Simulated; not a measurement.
# Migration of Co in Si, part 2 of 3

How high is the barrier in Si when interstitial Co hops to an equivalent place? Supercell of 32 sites; relaxed ends, then a climbing-image band.

DFT LDA, scalar-relativistic, plane waves, PAW. The steps go on from the part before.

### Step 8. The defect cell, relaxed

The supercell's rows are 1 1 -3; -3 1 1; 1 1 1 in vectors of the relaxed cell. Atom 33 is the Co that will move.

Input file input.yaml:

```yaml
crystal:
  lattice:
    - [-5.4019422872, -5.4019422872, 5.4019422872]
    - [5.4019422872, -5.4019422872, -5.4019422872]
    - [5.4019422872, 5.4019422872, 5.4019422872]
  atoms:
    - { symbol: Si, position: [0.25, 0.75, 0.75] }
    - { symbol: Si, position: [0.0, 0.75, 0.0] }
    - { symbol: Si, position: [0.5, 0.5, 0.75] }
    - { symbol: Si, position: [0.25, 0.5, 0.0] }
    - { symbol: Si, position: [0.0, 0.5, 0.25] }
    - { symbol: Si, position: [0.75, 0.75, 0.25] }
    - { symbol: Si, position: [0.5, 0.75, 0.5] }
    - { symbol: Si, position: [0.0, 0.0, 0.75] }
    - { symbol: Si, position: [0.75, 0.25, 0.75] }
    - { symbol: Si, position: [0.5, 0.25, 0.0] }
    - { symbol: Si, position: [0.25, 0.25, 0.25] }
    - { symbol: Si, position: [0.0, 0.25, 0.5] }
    - { symbol: Si, position: [0.75, 0.5, 0.5] }
    - { symbol: Si, position: [0.75, 0.0, 0.0] }
    - { symbol: Si, position: [0.5, 0.0, 0.25] }
    - { symbol: Si, position: [0.25, 0.0, 0.5] }
    - { symbol: Si, position: [0.25, 0.75, 0.5] }
    - { symbol: Si, position: [0.0, 0.75, 0.75] }
    - { symbol: Si, position: [0.5, 0.5, 0.5] }
    - { symbol: Si, position: [0.25, 0.5, 0.75] }
    - { symbol: Si, position: [0.0, 0.5, 0.0] }
    - { symbol: Si, position: [0.75, 0.75, 0.0] }
    - { symbol: Si, position: [0.5, 0.75, 0.25] }
    - { symbol: Si, position: [0.0, 0.0, 0.5] }
    - { symbol: Si, position: [0.75, 0.25, 0.5] }
    - { symbol: Si, position: [0.5, 0.25, 0.75] }
    - { symbol: Si, position: [0.25, 0.25, 0.0] }
    - { symbol: Si, position: [0.0, 0.25, 0.25] }
    - { symbol: Si, position: [0.75, 0.5, 0.25] }
    - { symbol: Si, position: [0.75, 0.0, 0.75] }
    - { symbol: Si, position: [0.5, 0.0, 0.0] }
    - { symbol: Si, position: [0.25, 0.0, 0.25] }
    - { symbol: Co, position: [0.0036931719, 0.0159680571, 0.0127609351], spin: 3.0 }
basis:
  ecutwfc: 420
  xc_grid: 2
kpoints:
  mp_grid: { grid: [2, 2, 2], shift: [0.5, 0.5, 0.5] }
hamiltonian:
  xc: lda
scf:
  occupations: { method: gaussian, width: 0.02 }
output:
  forces: true
  stress: false
  eigenvalues: true
  populations: true
magnetization:
  spin_polarized: true
relax:
  adjacent_minimum: "off"
  f_tol: 0.02
  max_steps: 60
```

Command:

```bash
dft run input.yaml --threads 8 --pin off --max-ram 20480MiB --backend cpu --events-out ev --progress --plain --runs-dir out
```

The log of the run (excerpt; [...] marks lines left out):

```text
Warning: RAYON_NUM_THREADS=8 ignored (pool sized by the plan → 8); use --threads N
[...]
Pseudopotentials: kind: paw
Pseudopotential: Si, paw, valence charge 4, recommended cutoff 420 eV (normal), Si.paw
Pseudopotential: Co, paw, valence charge 17, recommended cutoff 420 eV (normal), Co.paw
Functional definition: SPW92
[...]
Crystal: 33 atoms, lattice volume = 630.536 Å³
[...]
relax step   4: F+E_penalty+E_count = -24538.34387131 eV  Δ(F+E_penalty+E_count) = -8.499e-3 eV  max|allowed force component| = 1.121e-2 eV/Å  Δτ_max = 0.0958 Å  (10 SCF iters, dr2 threshold 7.76e-6 eV, accepted)
[...]
SCF iter   1: F=—  HF=-24538.343874 eV  |F-HF|=—  |Δ(HF+E_count)|=         —  Δρ=2.94e-6 (↑9.13e-7 ↓2.94e-6)  dr2=9.43e-8  dr2_m=9.66e-9  M=1.000 μB ∫|m|=1.235 μB  β_m=0.65  ethr=6.54e-11  ⟨swp⟩=1.0  Hψ=2048  notcnv=0
[...]
spin=Collinear: Kerker preconditioning applied to the charge; magnetization (m = ρ↑ − ρ↓) channel mixes plain (no charge-response kernel on spin).
```

### Step 9. The log goes on: Co interstitial, charge +0, atoms relaxed

The log, continued:

```text
SCF iter   2: F=—  HF=-24538.343874 eV  |F-HF|=—  |Δ(HF+E_count)|=   7.30e-8  Δρ=2.48e-6 (↑2.48e-6 ↓9.61e-7)  dr2=3.38e-8  dr2_m=1.03e-8  M=1.000 μB ∫|m|=1.235 μB  β_m=0.49  ethr=6.50e-11  ⟨swp⟩=2.1  Hψ=1439  notcnv=0
SCF iter   3: F=—  HF=-24538.343874 eV  |F-HF|=—  |Δ(HF+E_count)|=   1.87e-8  Δρ=1.35e-6 (↑3.79e-7 ↓1.35e-6)  dr2=2.58e-8  dr2_m=2.95e-9  M=1.000 μB ∫|m|=1.235 μB  β_m=0.58  ethr=2.33e-11  ⟨swp⟩=2.0  Hψ=1437  notcnv=0
SCF iter   4: F=-24538.343874 eV  HF=-24538.343874 eV  |F-HF|=4.42e-9  |Δ(HF+E_count)|=   1.46e-8  Δρ=7.16e-7 (↑7.16e-7 ↓5.04e-7)  dr2=5.55e-9  dr2_m=7.96e-11  M=1.000 μB ∫|m|=1.235 μB  ethr=1.78e-11  ⟨swp⟩=2.0  Hψ=2423  notcnv=0
SCF 5 converged in 4 iterations: F = -24538.343874 eV  dr2 = 5.55e-9
relax step   5: F+E_penalty+E_count = -24538.34387448 eV  Δ(F+E_penalty+E_count) = -3.173e-6 eV  max|allowed force component| = 1.127e-2 eV/Å  Δτ_max = 0.0000 Å  (4 SCF iters, accepted)
SCF converged after 4 iterations
Magnetization: 1.0000 μB (73.0000 up, 72.0000 down)
Absolute magnetization: 1.2367 μB (∫|ρ↑−ρ↓|, with the PAW one-centre terms)
Spin contamination: 0.0425 ħ² per cell (⟨S²⟩ above its minimum at these occupations)
Per-site moments (μB) at R_I (Å): [(0.004552809913163901, 0.9620252761257614), (0.011610776485017876, 0.9578531431919473), (0.004619831293263261, 0.9620889884787037), (0.004499323318173776, 0.9621824978679263), (0.004518298220476523, 0.9620584969300938), (0.004495629970196222, 0.9621587030900172), (0.004622167861776779, 0.9621011565135594), (0.011604740314126314, 0.9579089888520594), (0.0044995673413752435, 0.9621656268420877), (0.004618488499852653, 0.9620836560759055), (0.011827771580347642, 0.9574572159898402), (0.004515249262123504, 0.9620438318550164), (0.0045534303692936085, 0.9620324169300565), (0.011816311383815682, 0.9574771444432899), (0.004618972203742446, 0.9620884564148429), (0.004497320766106533, 0.9621833585695793), (0.0028909318243286616, 0.9669495551656514), (0.005049217294453166, 0.964225561169324), (-0.0005764482368337412, 0.9574572159898402), (0.0028903220865305434, 0.9669408114031314), (-0.0006026792237864314, 0.9578531431919473), (0.004878816459410343, 0.9643779061122775), (0.002889213796875689, 0.9669312165768337), (-0.0006049837151706993, 0.9579089888520594), (0.0028887511444636135, 0.9669056784590693), (0.0028886686569840835, 0.9669219766530684), (0.0048819155055882645, 0.9644122488300979), (0.004658755062432642, 0.9645550189626073), (0.0028896931112479935, 0.9669241438214432), (0.004888785130863198, 0.9644234454450429), (-0.0005793039784929188, 0.9574771444432899), (0.004874546339697001, 0.9643885788278161), (0.7797364500498477, 0.9790681630861126)]
Free energy (F): -24538.343874 eV
Harris-Foulkes:  -24538.343874 eV  (|F-HF|=4.42e-9)
Internal energy: -24538.341054 eV  (E = F + TS)
E sigma→0 (E₀):  -24538.342464 eV
Entropy (-TS):   -0.002821 eV (-0.085 meV/atom)
Fermi energy:    6.799050 eV
--- Per-component energies (eV) ---
  E_band       = -253.514531
  E_kinetic    = 1765.077986
  E_local      = -6929.499381  (includes V_loc(G=0)·N_el)
  E_nonlocal   = 1335.239857
  E_hartree    = 2944.267735
  E_xc         = -1916.657637
  E_vxc        = -1719.564816  (∫ρ·V_xc dr)
  E_paw        = -17016.517327  (= ΣΔE_a)
  E_vpaw       = -593.308627  (= ΣTr[D̂ρ^β])
  E_aug_tail   = 0.000189  (compensation charges beyond the density's cutoff)
  E_ewald      = -4723.369310
  E_core_change = 3.116834  (= ΣΔE_core)
  E_smearing   = -0.002821  (= −TS)
  E_closure    = 0.000000  (closes the sum)
  Σ components = -24538.343874   (vs F -24538.343874, Δ=0.00e0)
--- Forces (eV/Å), atoms counted from 1 ---
  atom   1  Si     0.00179773    -0.00073369     0.00068170
  atom   2  Si    -0.00313016     0.00539932     0.00210580
  atom   3  Si     0.00265397    -0.00316623     0.00015673
  atom   4  Si    -0.00152268     0.00269685     0.00088699
  atom   5  Si    -0.00098810    -0.00126718    -0.00091478
  atom   6  Si    -0.00208223    -0.00188929    -0.00136977
  atom   7  Si     0.00324611    -0.00071300     0.00245713
  atom   8  Si    -0.00198418    -0.00386832    -0.00689604
  atom   9  Si    -0.00183772     0.00141124     0.00235854
  atom  10  Si     0.00293096     0.00184484    -0.00017817
  atom  11  Si     0.00201238    -0.00186365     0.00092908
  atom  12  Si    -0.00022589     0.00051058     0.00111739
  atom  13  Si     0.00319416     0.00098687    -0.00124877
  atom  14  Si     0.00227301     0.00171769    -0.00330520
  atom  15  Si     0.00250983     0.00029462    -0.00256846
  atom  16  Si    -0.00203718    -0.00107958    -0.00242952
  atom  17  Si     0.00090781     0.00103918     0.00064376
  atom  18  Si    -0.00723332     0.00028194     0.00121418
  atom  19  Si     0.00222139     0.00185920    -0.00236890
  atom  20  Si     0.00087911    -0.00013514    -0.00101238
  atom  21  Si    -0.00379909    -0.00035290     0.00003075
  atom  22  Si    -0.00074629     0.01023440     0.00147214
  atom  23  Si     0.00022563    -0.00035707     0.00071702
  atom  24  Si    -0.00370775     0.00017384     0.00099093
  atom  25  Si     0.00064194    -0.00133115     0.00076381
  atom  26  Si     0.00039372    -0.00016946     0.00073236
  atom  27  Si    -0.00038627    -0.01013329     0.00087985
  atom  28  Si     0.01127378     0.00035813     0.00078550
  atom  29  Si     0.00064893    -0.00030531     0.00118880
  atom  30  Si    -0.00195858     0.00040461    -0.00998469
  atom  31  Si     0.00232080    -0.00178838     0.00199855
  atom  32  Si     0.00078317     0.00019428     0.01044642
  atom  33  Co    -0.00927836    -0.00025292    -0.00028083
  max |Σ_I F_I| component: 3.39e-6 eV/Å
--- Band table (eV; the first three rows and the last of 8) ---
  k-point 0 ↑: bands = ["-87.3352", "-51.0815", "-51.0798", "-51.0788", "-5.0268", "-4.7038", "-4.7036", "-4.7028", "-2.9895", "-2.9634", "-2.9624", "-2.9613", "-2.7831", "-2.7826", "-2.7524", "-2.7522", "-2.7513", "-2.7006", "-2.7001", "-2.6999", "-0.1083", "-0.0504", "-0.0499", "-0.0484", "-0.0075", "-0.0073", "0.0651", "0.0652", "0.0661", "0.1546", "0.1551", "0.1553", "2.3975", "2.4194", "2.4204", "2.4211", "2.6418", "2.6418", "2.6780", "2.7692", "2.7697", "2.7699", "2.9527", "2.9529", "2.9530", "2.9601", "2.9603", "2.9607", "3.9667", "3.9670", "3.9677", "3.9731", "3.9732", "4.3006", "4.3008", "4.3009", "4.3439", "4.3442", "4.3447", "4.3839", "4.9389", "4.9412", "4.9446", "5.1893", "5.1900", "5.8078", "5.8078", "5.8081", "6.1272", "6.1297", "6.1317", "6.3844", "6.3847", "7.4739", "7.8749", "7.8753", "7.8757", "7.9937", "7.9939", "7.9942", "8.0623", "8.0627", "8.1157", "8.1164", "8.1176", "8.4529", "8.5864", "8.5865", "8.5865", "9.9514", "9.9538", "9.9565", "10.0509", "10.0510", "10.0514", "10.1294", "10.1294", "10.7460", "10.9056", "10.9066", "10.9074", "10.9200", "10.9204", "10.9206", "10.9607", "10.9614", "11.0309"]
[... 3 lines left out ...]
--- Relaxed structure (5 steps of the walk, 5 accepted, 0 SCFs on fresh bases) ---
  F+E_penalty+E_count = -24538.34387448 eV   max|allowed force component| = 1.127e-2 eV/Å
  atoms:
    - { symbol: Si, position: [0.24929874055564882, 0.7507322562071922, 0.7506278744345164] }
    - { symbol: Si, position: [0.0001433285080066904, 0.7467174843951407, 0.000328905807095381] }
    - { symbol: Si, position: [0.5013750633341997, 0.5016466774963684, 0.7511936382027944] }
    - { symbol: Si, position: [0.24960387072288392, 0.4992793150321333, 0.0003203416761254907] }
    - { symbol: Si, position: [9.638112801699239e-5, 0.4991394458636381, 0.2498983347903459] }
    - { symbol: Si, position: [0.7506047585509765, 0.7509346400463186, 0.24968045671291755] }
    - { symbol: Si, position: [0.5013957021590667, 0.7512878845314156, 0.5015696114308428] }
    - { symbol: Si, position: [0.00014031973146400034, 0.0004019735470365826, 0.7466300094003344] }
    - { symbol: Si, position: [0.750605431953946, 0.24979562636740554, 0.7508290335899017] }
    - { symbol: Si, position: [0.49881754455069793, 0.24998981095199446, 0.0002706466297178328] }
    - { symbol: Si, position: [0.25437966660704525, 0.25467269351741534, 0.25458051150616157] }
    - { symbol: Si, position: [9.364586396021224e-5, 0.24998284209172547, 0.49902425556065677] }
    - { symbol: Si, position: [0.7509325685590529, 0.5015317668536762, 0.5014320881731819] }
    - { symbol: Si, position: [0.7458908104217536, 0.0004129378487678914, 0.0003262894765277413] }
    - { symbol: Si, position: [0.4988342478142892, 0.00037234683985042094, 0.24990231100187715] }
    - { symbol: Si, position: [0.24959398367933688, 0.00042315321380462234, 0.49916824951456173] }
    - { symbol: Si, position: [0.25011132425752014, 0.7504044585859737, 0.5002557897832238] }
    - { symbol: Si, position: [0.00010790501447807761, 0.7525725118066546, 0.7524795740168737] }
    - { symbol: Si, position: [0.5024795611836519, 0.5027319365732981, 0.5026495477198878] }
    - { symbol: Si, position: [0.25009900862299445, 0.5003555700468109, 0.7502918545051245] }
    - { symbol: Si, position: [0.00010720895509230832, 0.49856477795543486, 0.00044274127080254355] }
    - { symbol: Si, position: [0.7523731200016308, 0.7528154734836099, 0.000438761141218056] }
    - { symbol: Si, position: [0.5000958320416865, 0.7503986574785715, 0.25030531861128663] }
    - { symbol: Si, position: [9.780466429565315e-5, 0.0005345769985968529, 0.49846696948596003] }
    - { symbol: Si, position: [0.7500900474488379, 0.25034739920891724, 0.5002883330231304] }
    - { symbol: Si, position: [0.5000886665712965, 0.2503927349073195, 0.7502963651169485] }
    - { symbol: Si, position: [0.24785075916641747, 0.2482927360028889, 0.00046843303702468364] }
    - { symbol: Si, position: [0.00012253119155535567, 0.24806508055579993, 0.24795591279971832] }
    - { symbol: Si, position: [0.7500827898690774, 0.5003927627753652, 0.25024209562057537] }
    - { symbol: Si, position: [0.7523919708157599, 0.0005739865229270254, 0.7527393918378635] }
    - { symbol: Si, position: [0.49778002156865764, 0.0003733204845313698, 0.00027720076886145195] }
    - { symbol: Si, position: [0.24786373625202107, 0.0005641081091837375, 0.248181723740228] }
    - { symbol: Co, position: [0.00014482013467929632, 0.0012671108002318193, 0.0011983647137125794] }
--- Löwdin populations: 33 sites ---
  site symbol       q [e]    m [muB]
     0     Si      3.9611     0.0071
     1     Si      3.9899     0.0362
     2     Si      3.9611     0.0073
     3     Si      3.9611     0.0070
     4     Si      3.9611     0.0071
     5     Si      3.9611     0.0070
     6     Si      3.9611     0.0073
     7     Si      3.9899     0.0362
     8     Si      3.9611     0.0070
     9     Si      3.9611     0.0073
    10     Si      3.9890     0.0370
    11     Si      3.9611     0.0071
    12     Si      3.9611     0.0072
    13     Si      3.9890     0.0370
    14     Si      3.9611     0.0073
    15     Si      3.9611     0.0070
    16     Si      3.9664     0.0041
    17     Si      3.9886    -0.0008
    18     Si      3.9400    -0.0041
    19     Si      3.9664     0.0041
    20     Si      3.9402    -0.0041
    21     Si      3.9896    -0.0011
    22     Si      3.9663     0.0041
    23     Si      3.9402    -0.0041
    24     Si      3.9663     0.0041
    25     Si      3.9663     0.0041
    26     Si      3.9896    -0.0011
    27     Si      3.9905    -0.0014
    28     Si      3.9663     0.0041
    29     Si      3.9896    -0.0010
    30     Si      3.9400    -0.0041
    31     Si      3.9897    -0.0011
    32     Co     16.5485     0.7831
  spilling = 0.010099 (of n_electrons = 145.000000)
```

Wall time 30 s (8 threads of Intel Xeon 6975P-C (Granite Rapids), shared host); peak memory 2.6 GiB.

The steps of the relaxation:

| step | energy from step 1 (eV/cell) | largest force component (eV/Å) |
| --- | --- | --- |
| 1 | 0.0000 | 0.5180 |
| 2 | -0.0436 | 0.3031 |
| 3 | -0.0617 | 0.1634 |
| 4 | -0.0702 | 0.0112 |
| 5 | -0.0702 | 0.0113 |

Step 1 is the start. Step 5 solves the same geometry again.

Largest move: Co33, 0.13 Å.

The cell's moment is 1.00 μB; within the atoms' spheres the largest parts sit on Co33 (0.78).

(Part 2 of 3 ends here.)
